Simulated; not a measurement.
**Stability checks on a candidate for B2Ru**

It was relaxed at this level from a cell as deposited in COD.

Method: DFT PBE, scalar-relativistic, plane waves, PAW. Cutoff 420 eV, Γ-centred 14×8×10 mesh (6-atom cell), Gaussian smearing of 0.10 eV, no spin polarisation.

```
CELL_PARAMETERS angstrom
2.87523 0.00000 0.00000
0.00000 4.65396 0.00000
0.00000 0.00000 4.05154
ATOMIC_POSITIONS crystal
B 0.00000 0.80429 0.36373
B 0.00000 0.19571 0.36373
B 0.50000 0.30429 0.63627
B 0.50000 0.69571 0.63627
Ru 0.00000 0.00000 0.84807
Ru 0.50000 0.50000 0.15193
```

Energies over the elements count from the elements' standard structures at the same level, with no fitted energy shifts.

Question: These tests were run: energy against the elements; phonons at Γ. What do they show?

Answer:

```json
{"test": "energy against the elements", "result": "−0.29 eV/atom"}
{"test": "phonons at Γ", "result": "lowest optical mode 137 cm⁻¹"}
```

It fails none of these tests. Competing phases weren't compared here. Phonons away from Γ weren't computed.

The run for the phonons used a 14×8×10 k mesh and Fermi–Dirac smearing of 0.15 eV.

Wall times, where recorded: PBE single point (2 runs, 6 atoms), 6.5 to 21 s each; PBE cell relaxation (2 runs, 6 atoms), 41 s to 2.7 min each; PBE phonon run, 12 min. They ran on one thread of Intel Xeon at 2.5 GHz (Skylake/Cascade Lake). This isn't a like-for-like benchmark. The hosts were shared, so the times are rough. The program was a development build.
